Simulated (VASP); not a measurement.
A run of VASP 6.6.1:

INCAR

```
SYSTEM = Mg3Sb
PREC = Accurate
ENCUT = 600
EDIFF = 1E-7
ISMEAR = -1
SIGMA = 0.05
LREAL = .FALSE.
LASPH = .TRUE.
NELM = 80
ALGO = Fast
ISIF = 3
LWAVE = .FALSE.
LCHARG = .FALSE.
GGA = PS
IBRION = 2
NSW = 40
EDIFFG = -0.01
```

Contents of KPOINTS:

```
regular mesh
0
G
  5 5 5
  0 0 0
```

File POSCAR:

```
Mg3Sb
1.0
    0.0000000000      3.6508170000      3.6508170000
    3.6508170000      0.0000000000      3.6508170000
    3.6508170000      3.6508170000      0.0000000000
Sb Mg
1 3
Direct
    0.5000000000      0.5000000000      0.5000000000
    0.7500000000      0.7500000000      0.7500000000
    0.2500000000      0.2500000000      0.2500000000
    0.0000000000      0.0000000000      0.0000000000
```

Potentials or basis: VASP PAW PBE potentials, release 64 (Sb, Mg).

Command:

```console
$ cat potpaw_PBE.64/Sb/POTCAR potpaw_PBE.64/Mg/POTCAR > POTCAR
$ mpirun -np 1 vasp_std > vasp.out
```

Hardware: 1 thread of Intel(R) Xeon(R) 6975P-C (Granite Rapids), with other jobs on the host.

**Question.** How long does it take, and how much memory?

**Answer.** It took 25 s on 1 thread of Intel(R) Xeon(R) 6975P-C (Granite Rapids), with other jobs on the host, peak memory 0.26 GiB. Counts: scf iterations 34, k points 10, ion steps 3.
